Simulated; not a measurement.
**RbAu: the effect of target pressure**

The system is RbAu.

```
Au Rb
1.0
     4.09800    0.00000    0.00000
     0.00000    4.09800    0.00000
     0.00000    0.00000    4.09800
Au Rb
1 1
Direct
  0.00000 0.00000 0.00000
  0.50000 0.50000 0.50000
```

Alike in all runs:

| Item | Value |
| --- | --- |
| Program | unnamed code |
| Task | relaxation of cell and atoms |
| Functional | PBEsol |
| Potentials or basis | all-electron LAPW, scalar-relativistic |
| Basis error allowed | 0.001 eV/atom |
| k mesh | 7 × 7 × 7 |
| Occupations | fermi-dirac, width 0.05 eV |
| Spin | no spin polarisation |

Each run relaxes the cell or the atoms first.

Q: One run gave: relaxed volume 19.79 Å³/atom; gap on the mesh 1.46 eV. Which target pressure did it use?
A. 5 GPa
B. 0 GPa
C. 30 GPa
D. 10 GPa
E. 20 GPa

A: C.

| target pressure | relaxed volume (Å³/atom) | gap on the mesh (eV) |
| --- | --- | --- |
| 0 GPa | 32.54 | 1.01 |
| 5 GPa | 26.95 | 0.99 |
| 10 GPa | 24.38 | 1.06 |
| 20 GPa | 21.50 | 1.28 |
| 30 GPa | 19.79 | 1.46 |

Caveats: spin-orbit coupling is left out, which moves the levels of the heavy elements; an odd mesh through Γ misses points on the zone boundary, where band edges often lie; the volume moved by over 15 % (some runs).

Cost: 5 timed runs behind this (PBEsol cell relaxation; inputs of 2 atoms) needed 32 to 51 s of wall time each (median 40 s), on one thread of Arm Neoverse N1. Launch command: `dft run input.yaml --threads 1 --pin off --max-ram 3072MiB --backend cpu --events-out ev --progress --plain --runs-dir out`. The hosts were shared with other jobs. The program was a development build.
